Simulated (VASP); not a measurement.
Input of a VASP 6.6.1 run:

The input POSCAR:

```
CaTl
1.0
    3.8470000000      0.0000000000      0.0000000000
    0.0000000000      3.8470000000      0.0000000000
    0.0000000000      0.0000000000      3.8470000000
Ca Tl
1 1
Direct
    0.0000000000      0.0000000000      0.0000000000
    0.5000000000      0.5000000000      0.5000000000
```

The input INCAR.step1:

```
SYSTEM = CaTl
ALGO = Normal
EDIFF = 1E-4
ENCUT = 520
GGA = PE
ISMEAR = 0
LASPH = .True.
LCHARG = .False.
LREAL = .False.
LWAVE = .True.
NBANDS = 18
NELM = 100
PREC = Accurate
SIGMA = 0.1
```

Contents of INCAR.step2:

```
SYSTEM = CaTl
ALGO = Normal
EDIFF = 1E-6
ENCUT = 520
ISIF = 2
ISMEAR = 0
ISTART = 1
LASPH = .True.
LCHARG = .False.
LMIXTAU = .True.
LREAL = .False.
LWAVE = .False.
METAGGA = R2SCAN
NBANDS = 18
NELM = 100
PREC = Accurate
SIGMA = 0.1
```

File KPOINTS:

```
k-points
0
Gamma
  6 6 6
  0 0 0
```

Potentials or basis: VASP PAW PBE potentials, release 64 (Ca_sv, Tl_d).

Command:

```sh
$ cat potpaw_PBE.64/Ca_sv/POTCAR potpaw_PBE.64/Tl_d/POTCAR > POTCAR
$ cp INCAR.step1 INCAR
$ mpirun -np 1 vasp_std > vasp.out
$ cp INCAR.step2 INCAR
$ mpirun -np 1 vasp_std > vasp.out
```

Question: Predict the pressure.

Answer: 0.6 GPa.

Question: Predict the band gap on the k mesh.

Answer: None (metal or under the smearing width).

Caveat: the PAW data sets were made with another functional, which shifts forces and pressure a little. Spin-orbit coupling is left out, which matters for the levels of Tl.

Cost: the r2SCAN single point behind this (2 atoms in its input) needed 35 s (wall time) on one MPI rank of Intel Xeon 6975P-C (Granite Rapids). The host was shared with other jobs, which can slow a run.
